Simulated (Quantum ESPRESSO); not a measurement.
# AlP (F-43m) in Quantum ESPRESSO: a series of runs

The runs below take AlP through relaxation of cell and atoms, with PBE.

Everything below comes from runs of Quantum ESPRESSO 7.5. Logs are shortened: lines on timing, memory, paths and dates and some standing lists are left out, and cuts for length are marked.

## Step 1: The crystal as given

The structure is cubic, space group F-43m (No. 216). The conventional cell has a = 5.451 Å, b = 5.451 Å, c = 5.451 Å, α = 90.00°, β = 90.00°, γ = 90.00°. P (site symmetry -43m) has 4 Al at 2.36 Å as nearest neighbours. Al (site symmetry -43m) has 4 P at 2.36 Å as nearest neighbours.

## Step 2: Relaxation of cell and atoms, PBE, target pressure 20 GPa, at which the enthalpy is minimised

The input, pw.in:

```
&CONTROL
  calculation = 'vc-relax'
  prefix = 'pwscf'
  outdir = './tmp'
  pseudo_dir = './pseudo'
  tprnfor = .true.
  tstress = .true.
  disk_io = 'low'
  nstep = 40
  forc_conv_thr = 0.0004
  etot_conv_thr = 1d-05
/
&SYSTEM
  ibrav = 0
  nat = 2
  ntyp = 2
  ecutwfc = 63
  ecutrho = 506
  nbnd = 9
  occupations = 'smearing'
  smearing = 'fd'
  degauss = 0.00367493
/
&ELECTRONS
  conv_thr = 4d-10
  electron_maxstep = 120
  mixing_beta = 0.5
/
&IONS
  ion_dynamics = 'bfgs'
/
&CELL
  cell_dynamics = 'bfgs'
  press = 200
  press_conv_thr = 0.3
/
ATOMIC_SPECIES
P     30.9738 P.pbe-n-rrkjus_psl.1.0.0.UPF
Al    26.9815 Al.pbe-n-kjpaw_psl.1.0.0.UPF
CELL_PARAMETERS angstrom
   0.0000000000    2.7255000000    2.7255000000
   2.7255000000    0.0000000000    2.7255000000
   2.7255000000    2.7255000000    0.0000000000
ATOMIC_POSITIONS crystal
P      0.7500000000    0.7500000000    0.7500000000
Al     0.0000000000    0.0000000000    0.0000000000
K_POINTS automatic
8 8 8 0 0 0
```

Potentials or basis: SSSP 1.3 efficiency PBE.

On the command line:

```bash
OMP_NUM_THREADS=1 pw.x -in pw.in > pw.out
```

pw.out:

```text
This program is part of the open-source Quantum ESPRESSO suite
     for quantum simulation of materials; please cite
         "P. Giannozzi et al., J. Phys.:Condens. Matter 21 395502 (2009);
         "P. Giannozzi et al., J. Phys.:Condens. Matter 29 465901 (2017);
         "P. Giannozzi et al., J. Chem. Phys. 152 154105 (2020);
     in publications or presentations arising from this work. More details at

     file Al.pbe-n-kjpaw_psl.1.0.0.UPF: wavefunction(s)  3S 3P renormalized
     Message from routine setup:
     using ibrav=0 with symmetry is DISCOURAGED, use correct ibrav instead

     G-vector sticks info
     --------------------
     sticks:   dense  smooth     PW     G-vecs:    dense   smooth      PW
     Sum        1843     925    283                52393    18499    3119

     Using Slab Decomposition

     bravais-lattice index     =            0
     lattice parameter (alat)  =       7.2838  a.u.
     unit-cell volume          =     273.2531 (a.u.)^3
     number of atoms/cell      =            2
     number of atomic types    =            2
     number of electrons       =         8.00
     number of Kohn-Sham states=            9
     kinetic-energy cutoff     =      63.0000  Ry
     charge density cutoff     =     506.0000  Ry
     scf convergence threshold =      4.0E-10
     mixing beta               =       0.5000
     number of iterations used =            8  plain     mixing
     energy convergence thresh.=      1.0E-05
     force convergence thresh. =      4.0E-04
     press convergence thresh. =      3.0E-01
     Exchange-correlation= SLA  PW   PBX  PBC
                           (   1   4   3   4   0   0   0)
     nstep                     =           40

     celldm(1)=   7.283834  celldm(2)=   0.000000  celldm(3)=   0.000000
     celldm(4)=   0.000000  celldm(5)=   0.000000  celldm(6)=   0.000000

     crystal axes: (cart. coord. in units of alat)
               a(1) = (   0.000000   0.707107   0.707107 )
               a(2) = (   0.707107   0.000000   0.707107 )
               a(3) = (   0.707107   0.707107   0.000000 )

     reciprocal axes: (cart. coord. in units 2 pi/alat)
               b(1) = ( -0.707107  0.707107  0.707107 )
               b(2) = (  0.707107 -0.707107  0.707107 )
               b(3) = (  0.707107  0.707107 -0.707107 )

     PseudoPot. # 1 for P  read from file:
     P.pbe-n-rrkjus_psl.1.0.0.UPF
     Pseudo is Ultrasoft + core correction, Zval =  5.0
     Generated using "atomic" code by A. Dal Corso  v.5.1
     Using radial grid of 1147 points,  6 beta functions with:
                l(1) =   0
                l(2) =   0
                l(3) =   1
                l(4) =   1
                l(5) =   2
                l(6) =   2
     Q(r) pseudized with 0 coefficients

     PseudoPot. # 2 for Al read from file:
     Al.pbe-n-kjpaw_psl.1.0.0.UPF
     Pseudo is Projector augmented-wave + core cor, Zval =  3.0
     Generated using "atomic" code by A. Dal Corso  v.5.1
     Shape of augmentation charge: PSQ
     Using radial grid of 1135 points,  6 beta functions with:
                l(1) =   0
                l(2) =   0
                l(3) =   1
                l(4) =   1
                l(5) =   2
                l(6) =   2
     Q(r) pseudized with 0 coefficients

     atomic species   valence    mass     pseudopotential
     P                 5.00    30.97380     P ( 1.00)
     Al                3.00    26.98150     Al( 1.00)

     24 Sym. Ops. (no inversion) found

   Cartesian axes

     site n.     atom                  positions (alat units)
         1        P      tau(   1) = (   1.0606602   1.0606602   1.0606602  )
         2        Al     tau(   2) = (   0.0000000   0.0000000   0.0000000  )

     number of k points=    29  Fermi-Dirac smearing, width (Ry)=  0.0037
                       cart. coord. in units 2pi/alat
        k(    1) = (   0.0000000   0.0000000   0.0000000), wk =   0.0039062
        k(    2) = (   0.0883883   0.0883883  -0.0883883), wk =   0.0312500
        k(    3) = (   0.1767767   0.1767767  -0.1767767), wk =   0.0312500
        k(    4) = (   0.2651650   0.2651650  -0.2651650), wk =   0.0312500
        k(    5) = (  -0.3535534  -0.3535534   0.3535534), wk =   0.0156250
        k(    6) = (   0.1767767   0.0000000   0.0000000), wk =   0.0234375
[... 21 lines left out ...]
        k(   28) = (  -0.7071068   0.1767767  -0.0000000), wk =   0.0468750
        k(   29) = (  -0.7071068   0.3535534   0.0000000), wk =   0.0234375

     Dense  grid:    52393 G-vectors     FFT dimensions: (  54,  54,  54)

     Smooth grid:    18499 G-vectors     FFT dimensions: (  40,  40,  40)

     Initial potential from superposition of free atoms

     starting charge       7.9975, renormalised to       8.0000
     Starting wfcs are    8 randomized atomic wfcs +    1 random wfcs

     Self-consistent Calculation

     iteration #  1     ecut=    63.00 Ry     beta= 0.50
     Davidson diagonalization with overlap
     ethr =  1.00E-02,  avg # of iterations =  6.3

     total energy              =     -53.62622117 Ry
     estimated scf accuracy    <       0.09201448 Ry

     iteration #  2     ecut=    63.00 Ry     beta= 0.50
     Davidson diagonalization with overlap
     ethr =  1.15E-03,  avg # of iterations =  1.7
[... 227 lines left out ...]
     Computing stress (Cartesian axis) and pressure

          total   stress  (Ry/bohr**3)                   (kbar)     P=       27.59
   0.00018753   0.00000000   0.00000000           27.59        0.00        0.00
   0.00000000   0.00018753  -0.00000000            0.00       27.59       -0.00
   0.00000000  -0.00000000   0.00018753            0.00       -0.00       27.59

     BFGS Geometry Optimization
     Energy error            =      2.9E-02 Ry
     Gradient error          =      8.7E-33 Ry/Bohr
     Cell gradient error     =      1.7E+02 kbar

     number of scf cycles    =   1
     number of bfgs steps    =   0

     enthalpy           new  =     -53.2678425705 Ry

     new trust radius        =       0.0968711370 bohr
     new conv_thr            =       0.0000000004 Ry
[... 526 lines left out ...]
     Self-consistent Calculation

     iteration #  1     ecut=    63.00 Ry     beta= 0.50
     Davidson diagonalization with overlap
     ethr =  1.00E-06,  avg # of iterations =  3.2

     Threshold (ethr) on eigenvalues was too large:
     Diagonalizing with lowered threshold

     Davidson diagonalization with overlap
     ethr =  3.68E-08,  avg # of iterations =  2.9

     total energy              =     -53.61433925 Ry
     estimated scf accuracy    <       0.00000246 Ry

     iteration #  2     ecut=    63.00 Ry     beta= 0.50
     Davidson diagonalization with overlap
     ethr =  3.08E-08,  avg # of iterations =  1.1
[... 243 lines left out ...]
     Self-consistent Calculation

     iteration #  1     ecut=    63.00 Ry     beta= 0.50
     Davidson diagonalization with overlap
     ethr =  1.00E-06,  avg # of iterations =  2.0

     Threshold (ethr) on eigenvalues was too large:
     Diagonalizing with lowered threshold

     Davidson diagonalization with overlap
     ethr =  1.57E-10,  avg # of iterations =  3.7

     total energy              =     -53.61414713 Ry
     estimated scf accuracy    <          8.3E-09 Ry

     iteration #  2     ecut=    63.00 Ry     beta= 0.50
     Davidson diagonalization with overlap
     ethr =  1.04E-10,  avg # of iterations =  1.0
[... 194 lines left out ...]
          total   stress  (Ry/bohr**3)                   (kbar)     P=      199.99
   0.00135950  -0.00000000  -0.00000000          199.99       -0.00       -0.00
  -0.00000000   0.00135950  -0.00000000           -0.00      199.99       -0.00
  -0.00000000  -0.00000000   0.00135950           -0.00       -0.00      199.99

     Energy error            =      4.7E-07 Ry
     Gradient error          =      3.9E-31 Ry/Bohr
     Cell gradient error     =      1.1E-02 kbar

     bfgs converged in   5 scf cycles and   4 bfgs steps
     (criteria: energy <  1.0E-05 Ry, force <  4.0E-04 Ry/Bohr, cell <  3.0E-01 kbar)

     End of BFGS Geometry Optimization

     Final enthalpy           =     -53.2908952393 Ry

Begin final coordinates
     new unit-cell volume =    237.75997 a.u.^3 (    35.23239 Ang^3 )
     density =      2.73149 g/cm^3

CELL_PARAMETERS (angstrom)
  -0.000000000   2.601980561   2.601980561
   2.601980561   0.000000000   2.601980561
   2.601980561   2.601980561  -0.000000000

ATOMIC_POSITIONS (crystal)
P                0.7500000000        0.7500000000        0.7500000000
Al              -0.0000000000       -0.0000000000        0.0000000000
End final coordinates

     Final scf calculation at the relaxed structure.
     The G-vectors are recalculated for the final unit cell
     Results may differ from those at the preceding step.

     G-vector sticks info
     --------------------
     sticks:   dense  smooth     PW     G-vecs:    dense   smooth      PW
     Sum        1675     847    253                45671    16145    2733

     Using Slab Decomposition

     bravais-lattice index     =            0
     lattice parameter (alat)  =       7.2838  a.u.
     unit-cell volume          =     237.7600 (a.u.)^3
     number of atoms/cell      =            2
     number of atomic types    =            2
     number of electrons       =         8.00
     number of Kohn-Sham states=            9
     kinetic-energy cutoff     =      63.0000  Ry
     charge density cutoff     =     506.0000  Ry
     scf convergence threshold =      4.0E-12
     mixing beta               =       0.5000
     number of iterations used =            8  plain     mixing
     press convergence thresh. =      3.0E-01
     Exchange-correlation= SLA  PW   PBX  PBC
                           (   1   4   3   4   0   0   0)

     celldm(1)=   7.283834  celldm(2)=   0.000000  celldm(3)=   0.000000
     celldm(4)=   0.000000  celldm(5)=   0.000000  celldm(6)=   0.000000

     crystal axes: (cart. coord. in units of alat)
               a(1) = (  -0.000000   0.675061   0.675061 )
               a(2) = (   0.675061   0.000000   0.675061 )
               a(3) = (   0.675061   0.675061  -0.000000 )

     reciprocal axes: (cart. coord. in units 2 pi/alat)
               b(1) = ( -0.740674  0.740674  0.740674 )
               b(2) = (  0.740674 -0.740674  0.740674 )
               b(3) = (  0.740674  0.740674 -0.740674 )

     PseudoPot. # 1 for P  read from file:
     P.pbe-n-rrkjus_psl.1.0.0.UPF
     Pseudo is Ultrasoft + core correction, Zval =  5.0
     Generated using "atomic" code by A. Dal Corso  v.5.1
     Using radial grid of 1147 points,  6 beta functions with:
                l(1) =   0
                l(2) =   0
                l(3) =   1
                l(4) =   1
                l(5) =   2
                l(6) =   2
     Q(r) pseudized with 0 coefficients

     PseudoPot. # 2 for Al read from file:
     Al.pbe-n-kjpaw_psl.1.0.0.UPF
     Pseudo is Projector augmented-wave + core cor, Zval =  3.0
     Generated using "atomic" code by A. Dal Corso  v.5.1
     Shape of augmentation charge: PSQ
     Using radial grid of 1135 points,  6 beta functions with:
                l(1) =   0
                l(2) =   0
                l(3) =   1
                l(4) =   1
                l(5) =   2
                l(6) =   2
     Q(r) pseudized with 0 coefficients

     atomic species   valence    mass     pseudopotential
     P                 5.00    30.97380     P ( 1.00)
     Al                3.00    26.98150     Al( 1.00)

     24 Sym. Ops. (no inversion) found

   Cartesian axes

     site n.     atom                  positions (alat units)
         1        P      tau(   1) = (   1.0125911   1.0125911   1.0125911  )
         2        Al     tau(   2) = (  -0.0000000   0.0000000  -0.0000000  )

     number of k points=    29  Fermi-Dirac smearing, width (Ry)=  0.0037
                       cart. coord. in units 2pi/alat
        k(    1) = (   0.0000000   0.0000000   0.0000000), wk =   0.0039062
        k(    2) = (   0.0925843   0.0925843  -0.0925843), wk =   0.0312500
        k(    3) = (   0.1851685   0.1851685  -0.1851685), wk =   0.0312500
        k(    4) = (   0.2777528   0.2777528  -0.2777528), wk =   0.0312500
        k(    5) = (  -0.3703370  -0.3703370   0.3703370), wk =   0.0156250
        k(    6) = (   0.1851685   0.0000000   0.0000000), wk =   0.0234375
[... 21 lines left out ...]
        k(   28) = (  -0.7406741   0.1851685   0.0000000), wk =   0.0468750
        k(   29) = (  -0.7406741   0.3703370  -0.0000000), wk =   0.0234375

     Dense  grid:    45671 G-vectors     FFT dimensions: (  50,  50,  50)

     Smooth grid:    16145 G-vectors     FFT dimensions: (  36,  36,  36)

     Initial potential from superposition of free atoms

     starting charge       7.9975, renormalised to       8.0000
     Starting wfcs are    8 randomized atomic wfcs +    1 random wfcs

     Self-consistent Calculation

     iteration #  1     ecut=    63.00 Ry     beta= 0.50
     Davidson diagonalization with overlap
     c_bands:  1 eigenvalues not converged
     c_bands:  1 eigenvalues not converged
     c_bands:  1 eigenvalues not converged
     c_bands:  1 eigenvalues not converged
     c_bands:  1 eigenvalues not converged
     c_bands:  1 eigenvalues not converged
     c_bands:  1 eigenvalues not converged
     c_bands:  1 eigenvalues not converged
     c_bands:  1 eigenvalues not converged
     c_bands:  1 eigenvalues not converged
     c_bands:  1 eigenvalues not converged
     c_bands:  1 eigenvalues not converged
     ethr =  1.00E-06,  avg # of iterations = 19.6
[... 241 lines left out ...]
     Computing stress (Cartesian axis) and pressure

          total   stress  (Ry/bohr**3)                   (kbar)     P=      199.99
   0.00135953   0.00000000   0.00000000          199.99        0.00        0.00
   0.00000000   0.00135953   0.00000000            0.00      199.99        0.00
  -0.00000000   0.00000000   0.00135953           -0.00        0.00      199.99

=------------------------------------------------------------------------------=
   JOB DONE.
=------------------------------------------------------------------------------=
```

It took 2.1 min on 1 thread of Arm Neoverse V1, shared host; peak memory 0.23 GiB.

What came out:

```
Free energy                                            : -729.4575 eV
Relaxed volume                                         : 17.62 Å³/atom
Relaxed cell                                           : a = 3.680 Å, b = 3.680 Å, c = 3.680 Å, α = 60.00°, β = 60.00°, γ = 60.00°
Space group after relaxing (to 0.05 Å)                 : F-43m (No. 216)
Energy change on relaxing (the enthalpy is what falls) : +171.5 meV/atom
Ionic steps                                            : 5
Pressure after relaxing                                : 20.0 GPa
Band gap on the k mesh                                 : 1.25 eV, indirect (least direct gap 3.67 eV)
```

The path:
| step | energy change (eV) | largest force (eV/Å) | pressure (GPa) | volume (Å³) |
| --- | --- | --- | --- | --- |
| 1 | 0.0000 | 0.0000 | 2.76 | 40.49 |
| 2 | 0.1599 | 0.0000 | 12.78 | 37.04 |
| 3 | 0.3868 | 0.0000 | 21.55 | 34.89 |
| 4 | 0.3403 | 0.0000 | 19.91 | 35.25 |
| 5 | 0.3429 | 0.0000 | 20.00 | 35.23 |

Final structure:
```
P Al
1.0
     0.00000    2.60198    2.60198
     2.60198    0.00000    2.60198
     2.60198    2.60198    0.00000
P Al
1 1
Direct
  0.75000 0.75000 0.75000
  0.00000 0.00000 0.00000
```

(Part 1 of 2 ends here.)
